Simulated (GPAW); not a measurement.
# YbP (Fm-3m) in GPAW: further runs

Aim: see how the results for YbP move with the level of theory and the settings. Levels: PBE+D4, PBE+D3(BJ). Tasks: equation of state.

All numbers are computed with GPAW 26.7.0; they aren't measurements. Logs are shortened: lines on timing, memory, paths and dates and some standing lists are left out, and cuts for length are marked. The log counts tension as positive stress, the text compression.

### Step 1. The crystal as given

Symmetry: Fm-3m, No. 225, cubic system. Conventional cell: a = 5.551 Å, b = 5.551 Å, c = 5.551 Å, α = 90.00°, β = 90.00°, γ = 90.00°. Around Yb (site symmetry m-3m) lie 6 P at 2.78 Å. P (site symmetry m-3m) is surrounded by 6 Yb at 2.78 Å.

### Step 2. Equation of state, PBE+D4, collinear spin, ferromagnetic start

run.py

```python
import spglib
from ase import Atoms
from ase.calculators.mixing import SumCalculator
from ase.eos import EquationOfState
from ase.io import Trajectory, read
from ase.units import GPa
from dftd4.ase import DFTD4
from gpaw import GPAW, PW

atoms = read('YbP.cif')
cell, positions, numbers = spglib.find_primitive(
    (atoms.cell[:], atoms.get_scaled_positions(), atoms.numbers), symprec=1e-4)
atoms = Atoms(numbers, cell=cell, scaled_positions=positions, pbc=True)
atoms.set_initial_magnetic_moments([1.0, 0.0])

traj = Trajectory('eos.traj', 'w')
volumes, energies = [], []
for x in [0.94, 0.96, 0.98, 1.0, 1.02, 1.04, 1.06]:
    a = atoms.copy()
    a.set_cell(atoms.cell * x**(1 / 3), scale_atoms=True)
    calc = GPAW(mode=PW(800),
                xc='PBE',
                kpts={'size': (6, 6, 6), 'gamma': True},
                occupations={'name': 'fermi-dirac', 'width': 0.05},
                nbands=29,
                convergence={'density': 1e-05, 'energy': 1e-05},
                maxiter=150,
                txt=f'eos-{x:.2f}.txt')
    a.calc = SumCalculator([calc, DFTD4(method='pbe')])
    energies.append(a.get_potential_energy())
    volumes.append(a.get_volume())
    p = -a.get_stress()[:3].mean() / GPa
    calc.write(f'eos-{x:.2f}.gpw')
    traj.write(a)
    print(f'{x:.2f} {volumes[-1]:10.4f} A^3 {energies[-1]:14.6f} eV {p:9.3f} GPa', flush=True)

v0, e0, B = EquationOfState(volumes, energies, eos='birchmurnaghan').fit()
print(f'V0 = {v0:.4f} A^3, E0 = {e0:.6f} eV, B0 = {B / GPa:.2f} GPa')
```

YbP.cif

```cif
data_YbP
_cell_length_a 5.55150000
_cell_length_b 5.55150000
_cell_length_c 5.55150000
_cell_angle_alpha 90.00000000
_cell_angle_beta 90.00000000
_cell_angle_gamma 90.00000000
_space_group_name_H-M_alt 'Fm-3m'
_space_group_name_Hall '-F 4 2 3'
_space_group_IT_number 225
loop_
_space_group_symop_operation_xyz
'x,y,z'
'-x,-y,-z'
'-y,x,z'
'y,-x,-z'
'-x,-y,z'
'x,y,-z'
'y,-x,z'
'-y,x,-z'
'x,-y,-z'
'-x,y,z'
'-y,-x,-z'
'y,x,z'
'-x,y,-z'
'x,-y,z'
'y,x,-z'
'-y,-x,z'
'z,x,y'
'-z,-x,-y'
'z,-y,x'
'-z,y,-x'
'z,-x,-y'
'-z,x,y'
'z,y,-x'
'-z,-y,x'
'-z,x,-y'
'z,-x,y'
'-z,-y,-x'
'z,y,x'
'-z,-x,y'
'z,x,-y'
'-z,y,x'
'z,-y,-x'
'y,z,x'
'-y,-z,-x'
'x,z,-y'
'-x,-z,y'
'-y,z,-x'
'y,-z,x'
'-x,z,y'
'x,-z,-y'
'-y,-z,x'
'y,z,-x'
'-x,-z,-y'
'x,z,y'
'y,-z,-x'
'-y,z,x'
'x,-z,y'
'-x,z,-y'
'x,y+1/2,z+1/2'
'-x,-y+1/2,-z+1/2'
'-y,x+1/2,z+1/2'
'y,-x+1/2,-z+1/2'
[... 63 lines left out ...]
'-z+1/2,y,-x+1/2'
'z+1/2,-x,-y+1/2'
'-z+1/2,x,y+1/2'
'z+1/2,y,-x+1/2'
'-z+1/2,-y,x+1/2'
'-z+1/2,x,-y+1/2'
'z+1/2,-x,y+1/2'
'-z+1/2,-y,-x+1/2'
'z+1/2,y,x+1/2'
'-z+1/2,-x,y+1/2'
'z+1/2,x,-y+1/2'
'-z+1/2,y,x+1/2'
'z+1/2,-y,-x+1/2'
'y+1/2,z,x+1/2'
'-y+1/2,-z,-x+1/2'
'x+1/2,z,-y+1/2'
'-x+1/2,-z,y+1/2'
'-y+1/2,z,-x+1/2'
'y+1/2,-z,x+1/2'
'-x+1/2,z,y+1/2'
'x+1/2,-z,-y+1/2'
'-y+1/2,-z,x+1/2'
'y+1/2,z,-x+1/2'
'-x+1/2,-z,-y+1/2'
'x+1/2,z,y+1/2'
'y+1/2,-z,-x+1/2'
'-y+1/2,z,x+1/2'
'x+1/2,-z,y+1/2'
'-x+1/2,z,-y+1/2'
'x+1/2,y+1/2,z'
'-x+1/2,-y+1/2,-z'
'-y+1/2,x+1/2,z'
'y+1/2,-x+1/2,-z'
'-x+1/2,-y+1/2,z'
'x+1/2,y+1/2,-z'
'y+1/2,-x+1/2,z'
'-y+1/2,x+1/2,-z'
'x+1/2,-y+1/2,-z'
'-x+1/2,y+1/2,z'
'-y+1/2,-x+1/2,-z'
'y+1/2,x+1/2,z'
'-x+1/2,y+1/2,-z'
'x+1/2,-y+1/2,z'
'y+1/2,x+1/2,-z'
'-y+1/2,-x+1/2,z'
'z+1/2,x+1/2,y'
'-z+1/2,-x+1/2,-y'
'z+1/2,-y+1/2,x'
'-z+1/2,y+1/2,-x'
'z+1/2,-x+1/2,-y'
'-z+1/2,x+1/2,y'
'z+1/2,y+1/2,-x'
'-z+1/2,-y+1/2,x'
'-z+1/2,x+1/2,-y'
'z+1/2,-x+1/2,y'
'-z+1/2,-y+1/2,-x'
'z+1/2,y+1/2,x'
'-z+1/2,-x+1/2,y'
'z+1/2,x+1/2,-y'
'-z+1/2,y+1/2,x'
'z+1/2,-y+1/2,-x'
'y+1/2,z+1/2,x'
'-y+1/2,-z+1/2,-x'
'x+1/2,z+1/2,-y'
'-x+1/2,-z+1/2,y'
'-y+1/2,z+1/2,-x'
'y+1/2,-z+1/2,x'
'-x+1/2,z+1/2,y'
'x+1/2,-z+1/2,-y'
'-y+1/2,-z+1/2,x'
'y+1/2,z+1/2,-x'
'-x+1/2,-z+1/2,-y'
'x+1/2,z+1/2,y'
'y+1/2,-z+1/2,-x'
'-y+1/2,z+1/2,x'
'x+1/2,-z+1/2,y'
'-x+1/2,z+1/2,-y'
loop_
_atom_site_label
_atom_site_type_symbol
_atom_site_symmetry_multiplicity
_atom_site_Wyckoff_symbol
_atom_site_fract_x
_atom_site_fract_y
_atom_site_fract_z
_atom_site_occupancy
Yb1 Yb 4 b 0.5000000000 0.0000000000 0.0000000000 1
P1 P 4 a 0.0000000000 0.0000000000 0.0000000000 1
```

Potentials or basis: GPAW PAW data sets (gpaw-data 1.2.1), pw.

The run is started by

```sh
$ OMP_NUM_THREADS=1 python run.py
```

The log of the run:

```text
__  _  _
 | _ |_)|_||  |
 |__||  | ||/\| - 26.7.0

Input parameters:
  mode=PW(ecut=800.0),
  convergence={'density': 1e-05, 'energy': 1e-05},
  kpts=MonkhorstPack(size=(6, 6, 6), gamma=True),
  maxiter=150,
  nbands=29,
  occupations=Occupations(name='fermi-dirac', width=0.05),
  xc=XC(name='PBE')

Diagonalizing LCAO Hamiltonian
Converting LCAO to pw mode

                Yb

       P

Atoms  # Å, Bohr magnetons
|   | symbol |        x |        y |        z |    initial magnetic moments |
|---|--------|----------|----------|----------|-----------------------------|
| 0 |     Yb | 2.738235 | 2.738235 | 2.738235 | ( 0.0000,  0.0000,  1.0000) |
| 1 |      P | 0.000000 | 0.000000 | 0.000000 | ( 0.0000,  0.0000,  0.0000) |

Unit cell  # Å
| periodic |        x |        y |        z |  lengths |    angles |
|----------|----------|----------|----------|----------|-----------|
|      yes | 0.000000 | 2.738235 | 2.738235 | 3.872449 | 60.000000 |
|      yes | 2.738235 | 0.000000 | 2.738235 | 3.872449 | 60.000000 |
|      yes | 2.738235 | 2.738235 | 0.000000 | 3.872449 | 60.000000 |

Number of symmetries: 48
Symmetry operations  # r_c * U_cc + t_c -> r_c
|    | kind |            matrix            |
|----|------|------------------------------|
|  0 |  σ   |  1, 0, 0,  1, 0,-1,  1,-1, 0 |
|  1 |  C2  |  1, 0, 0,  1,-1, 0,  1, 0,-1 |
|  2 |  E   |  1, 0, 0,  0, 1, 0,  0, 0, 1 |
|  3 |  σ   |  1, 0, 0,  0, 0, 1,  0, 1, 0 |
|  4 |  C4  |  1, 0,-1,  1, 0, 0,  1,-1, 0 |
|  5 |  S6  |  1, 0,-1,  1,-1, 0,  1, 0, 0 |
|  6 |  σ   |  1, 0,-1,  0, 1,-1,  0, 0,-1 |
|  7 |  C3  |  1, 0,-1,  0, 0,-1,  0, 1,-1 |
|  8 |  S6  |  1,-1, 0,  1, 0, 0,  1, 0,-1 |
|  9 |  C4  |  1,-1, 0,  1, 0,-1,  1, 0, 0 |
| 10 |  C3  |  1,-1, 0,  0,-1, 1,  0,-1, 0 |
| 11 |  σ   |  1,-1, 0,  0,-1, 0,  0,-1, 1 |
| 12 |  σ   |  0, 1, 0,  1, 0, 0,  0, 0, 1 |
| 13 |  C4  |  0, 1, 0,  0, 1,-1, -1, 1, 0 |
| 14 |  C3  |  0, 1, 0,  0, 0, 1,  1, 0, 0 |
| 15 |  S6  |  0, 1, 0, -1, 1, 0,  0, 1,-1 |
| 16 |  C2  |  0, 1,-1,  1, 0,-1,  0, 0,-1 |
| 17 |  σ   |  0, 1,-1,  0, 1, 0, -1, 1, 0 |
| 18 |  S4  |  0, 1,-1,  0, 0,-1,  1, 0,-1 |
| 19 |  C4  |  0, 1,-1, -1, 1, 0,  0, 1, 0 |
| 20 |  C3  |  0, 0, 1,  1, 0, 0,  0, 1, 0 |
| 21 |  σ   |  0, 0, 1,  0, 1, 0,  1, 0, 0 |
| 22 |  S6  |  0, 0, 1,  0,-1, 1, -1, 0, 1 |
| 23 |  C4  |  0, 0, 1, -1, 0, 1,  0,-1, 1 |
| 24 |  S4  |  0, 0,-1,  1, 0,-1,  0, 1,-1 |
| 25 |  C3  |  0, 0,-1,  0, 1,-1,  1, 0,-1 |
| 26 |  C2  |  0, 0,-1,  0,-1, 0, -1, 0, 0 |
| 27 |  S6  |  0, 0,-1, -1, 0, 0,  0,-1, 0 |
| 28 |  S4  |  0,-1, 1,  1,-1, 0,  0,-1, 0 |
| 29 |  C4  |  0,-1, 1,  0, 0, 1, -1, 0, 1 |
| 30 |  C2  |  0,-1, 1,  0,-1, 0,  1,-1, 0 |
| 31 |  σ   |  0,-1, 1, -1, 0, 1,  0, 0, 1 |
| 32 |  C3  |  0,-1, 0,  1,-1, 0,  0,-1, 1 |
| 33 |  S6  |  0,-1, 0,  0, 0,-1, -1, 0, 0 |
| 34 |  S4  |  0,-1, 0,  0,-1, 1,  1,-1, 0 |
| 35 |  C2  |  0,-1, 0, -1, 0, 0,  0, 0,-1 |
| 36 |  C2  | -1, 1, 0,  0, 1, 0,  0, 1,-1 |
| 37 |  S6  | -1, 1, 0,  0, 1,-1,  0, 1, 0 |
| 38 |  S4  | -1, 1, 0, -1, 0, 1, -1, 0, 0 |
| 39 |  C3  | -1, 1, 0, -1, 0, 0, -1, 0, 1 |
| 40 |  S6  | -1, 0, 1,  0, 0, 1,  0,-1, 1 |
| 41 |  C2  | -1, 0, 1,  0,-1, 1,  0, 0, 1 |
| 42 |  C3  | -1, 0, 1, -1, 1, 0, -1, 0, 0 |
| 43 |  S4  | -1, 0, 1, -1, 0, 0, -1, 1, 0 |
| 44 |  C2  | -1, 0, 0,  0, 0,-1,  0,-1, 0 |
| 45 |  i   | -1, 0, 0,  0,-1, 0,  0, 0,-1 |
| 46 |  σ   | -1, 0, 0, -1, 1, 0, -1, 0, 1 |
| 47 |  C2  | -1, 0, 0, -1, 0, 1, -1, 1, 0 |

BZ-sampling:
  Number of BZ points: 216
  Number of IBZ points: 16

  Monkhorst-Pack size: [6, 6, 6]
  Monkhorst-Pack shift: [0.08333333333333333, 0.08333333333333333, 0.08333333333333333]

K-points  # in reciprocal-cell coordinates
|     |                                coordinates |     weight |
|-----|--------------------------------------------|------------|
|   0 | (  0.00000000,   0.00000000,   0.00000000) | 0.00462963 |
|   1 | (  0.16666667,   0.16666667,   0.00000000) | 0.02777778 |
|   2 | (  0.16666667,   0.16666667,   0.16666667) | 0.03703704 |
|   3 | (  0.33333333,   0.16666667,   0.16666667) | 0.05555556 |
|   4 | (  0.33333333,   0.33333333,  -0.33333333) | 0.05555556 |
|   5 | (  0.33333333,   0.33333333,   0.00000000) | 0.02777778 |
|   6 | (  0.33333333,   0.33333333,   0.16666667) | 0.11111111 |
|   7 | (  0.33333333,   0.33333333,   0.33333333) | 0.03703704 |
|   8 | (  0.50000000,   0.33333333,  -0.33333333) | 0.11111111 |
|   9 | (  0.50000000,   0.33333333,  -0.16666667) | 0.05555556 |
| ... |                                            |            |
|  15 | (  0.50000000,   0.50000000,   0.50000000) | 0.01851852 |

Plane wave coefficients: 2126
Cutoff: 800.0 eV

Spin-components: 2 (collinear spins)
Bands:           29
Projectors:      13
Spin-degeneracy: 1
Datatype:        complex128

Parallelization:
  kpt:    1
  domain: 1
  band:   1

Density:
  Valence electrons: 29.0
  Components: 2
  Grid points: [27 27 27]
  Charge: 0.0  # |e|

Potential:
  Grid points: [27 27 27]

species:
  Yb:
    name:    Ytterbium
    Z:       70.0
    valence: 24
    core:    46
    charge:  0.0  # [|e|]
    compensation charges:
      type: gauss
      rc: 0.35  # [Å]
      lmax: 2
    cutoffs:
      filter: 1.17  # [Å]
      core: 1.64  # [Å]
    projectors
    | kind |    occ | energy [eV] | rcut [Å] |
    |------|--------|-------------|----------|
    |   5s |  2.000 |     -54.928 |    1.164 |
    |   6s |  2.000 |      -3.920 |    1.164 |
    |   5p |  6.000 |     -27.426 |    1.164 |
    |   6p |  0.000 |      -1.107 |    1.164 |
    |   5d |  0.000 |      -0.667 |    1.164 |
    |   4f | 14.000 |      -3.009 |    1.164 |
    |    d |        |      26.544 |    1.164 |
    |    f |        |      24.202 |    1.164 |

    Using partial waves for Yb as LCAO basis

  P:
    name:    Phosphorus
    Z:       15.0
    valence: 5
    core:    10
    charge:  0.0  # [|e|]
    compensation charges:
      type: gauss
      rc: 0.30  # [Å]
      lmax: 2
    cutoffs:
      filter: 1.69  # [Å]
      core: 1.81  # [Å]
    projectors
    | kind |    occ | energy [eV] | rcut [Å] |
    |------|--------|-------------|----------|
    |   3s |  2.000 |     -13.968 |    0.953 |
    |   3p |  3.000 |      -5.506 |    0.953 |
    |    s |        |      13.244 |    0.953 |
    |    p |        |      21.705 |    0.953 |
    |    d |        |       0.000 |    0.953 |

    Using partial waves for P as LCAO basis

Reference energy: -391888.186300  # eV

eigensolver:
  PPCG
  Converge bands: occupied
  niter=2

density mixing:
  MSR1-Mixer
  Pratt-step length: 0.05
  Maximum mixing coefficient: 0.75
  Old densities: 10
  SVD Regularization: 0.005
  Good broyden scale: 1.0
  Trust region scale: 1.0
  Backstep threshold: 4.0
  History deletion threshold: 6.0
  Fourier metric: weight=20.0, sigma=0.015

occupation numbers:
  Fermi-Dirac:
    width: 0.0500  # eV

poisson solver:
  ecut: 6400.0  # eV

xc functional:
  name: PBE with 2 nearest neighbor stencil

convergence criteria:
- Maximum integral of absolute [dens]ity change: 1e-05 electrons / valence electron
- Maximum [total energy] change in last 3 cyles: 1e-05 eV / valence electron
- Maximum integral of absolute [eigenst]ate change: 4e-08 eV^2 / valence electron
maximum number of iterations: 150

SCF iterations
|iter     | |      energy | eigst |  dens |  magmom |
|---------|-|-------------|-------|-------|---------|
|iter:   1| |  -13.154605 | -0.18 |       |  +0.8300|
|iter:   2| |  -11.513473 | -2.04 | -0.98 |  +0.7930|
|iter:   3| |  -14.492146 | -0.45 | -1.04 |  +0.4112|
|iter:   4| |   -8.853451 | -0.83 | -0.68 |  +0.5026|
|iter:   5| |   -9.179697 | -1.76 | -1.50 |  +0.2786|
|iter:   6| |   -8.891906 | -2.54 | -1.31 |  +0.2275|
|iter:   7| |   -8.921630 | -2.20 | -1.77 |  +0.2715|
|iter:   8| |   -8.935133 | -3.76 | -1.58 |  +0.2906|
|iter:   9| |   -8.907373 | -2.21 | -1.55 |  +0.2305|
|iter:  10| |   -8.848256 | -2.56 | -1.64 |  +0.1912|
|iter:  11| |   -8.868725 | -3.60 | -1.96 |  +0.1877|
|iter:  12| |   -8.837953 | -3.45 | -1.81 |  +0.1783|
|iter:  13| |   -8.837227 | -4.65 | -2.35 |  +0.1651|
|iter:  14| |   -8.837774 | -5.54 | -2.50 |  +0.1338|
|iter:  15| |   -8.838955 | -5.66 | -2.62 |  +0.0863|
|iter:  16| |   -8.839395 | -5.02 | -2.67 |  +0.0350|
|iter:  17| |   -8.839720 | -5.50 | -2.80 |  -0.0104|
|iter:  18| |   -8.839984 | -5.64 | -3.07 |  -0.0060|
|iter:  19| |   -8.839981c| -7.33 | -3.80 |  +0.0005|
|iter:  20| |   -8.839967c| -7.66c| -4.20 |  +0.0001|
|iter:  21| |   -8.839966c| -7.98c| -4.83 |  -0.0001|
|iter:  22| |   -8.839967c| -9.00c| -5.44c|  -0.0000|

Converged in 22 steps
Energy contributions relative to reference atoms: (reference = -391888.186300)

Energy contributions:
  Kinetic:         -56.758688
  Coulomb:          52.484719
  Zero:              0.763769
  External:          0.000000
  Xc:               -5.318885
  Entropy:          -0.021763
  Spinorbit:         0.000000
  ----------------------------
  Free energy:      -8.850848
  Extrapolated:     -8.839967

dipole moment: (-14.810188, -14.810188, -14.810188)  # |e|*Ang

Total magnetic moment: (0.000000, 0.000000, -0.000021)

Local magnetic moments
|        x |        y |         z |
|----------|----------|-----------|
| 0.000000 | 0.000000 | -0.000006 |  # Yb   0
| 0.000000 | 0.000000 | -0.000003 |  # P    1

Fermi level: 7.814
Eigenvalues  # (at kpt = [0.000, 0.000, 0.000])
| band index |      eig [eV] | occ [0-1] |      eig [eV] | occ [0-1] |
|------------|---------------|-----------|---------------|-----------|
|          0 |       -42.918 |     1.000 |       -42.918 |     1.000 |
|        ... |               |           |               |           |
|          4 |        -2.712 |     1.000 |        -2.712 |     1.000 |
|          5 |         6.991 |     1.000 |         6.991 |     1.000 |
|          6 |         6.991 |     1.000 |         6.991 |     1.000 |
|          7 |         6.991 |     1.000 |         6.991 |     1.000 |
|          8 |         7.394 |     1.000 |         7.394 |     1.000 |
|          9 |         7.467 |     0.999 |         7.467 |     0.999 |
[... 8 lines left out ...]
|         18 |        11.635 |     0.000 |        11.635 |     0.000 |
|         19 |        11.635 |     0.000 |        11.635 |     0.000 |
|        ... |               |           |               |           |
|         28 |        28.670 |     0.000 |        28.670 |     0.000 |

No gap
No difference between direct/indirect transitions

Stress tensor  # eV/Ang^3
|         x |         y |         z |
|-----------|-----------|-----------|
| -0.042836 | -0.000000 |  0.000000 |
| -0.000000 | -0.042836 | -0.000000 |
|  0.000000 | -0.000000 | -0.042836 |

# Writing to eos-0.96.gpw (mode='')
```

Run time: 9.2 min. Hardware: 1 thread of AMD EPYC 7R43 (Zen 3), shared host; peak memory 0.6 GiB.

What came out:

| Quantity | Value |
| --- | --- |
| Equilibrium volume | 21.59 Å³/atom |
| Bulk modulus | 72 GPa |
| Pressure derivative of the bulk modulus | 4.1 |

Energy against volume, from the lowest point:
```csv
volume (Å³/atom),energy (meV/atom)
20.103,25.40
20.531,12.21
20.959,3.90
21.387,0.00
21.814,0.07
22.242,3.77
22.670,10.69
```

Caveat: one-centre terms of the f shell are cut off; spin-orbit coupling is left out, which moves the levels of the heavy elements; without U or exact exchange the f levels are misplaced, which can close gaps and shift moments and volumes.

(Part 1 of 2 ends here.)
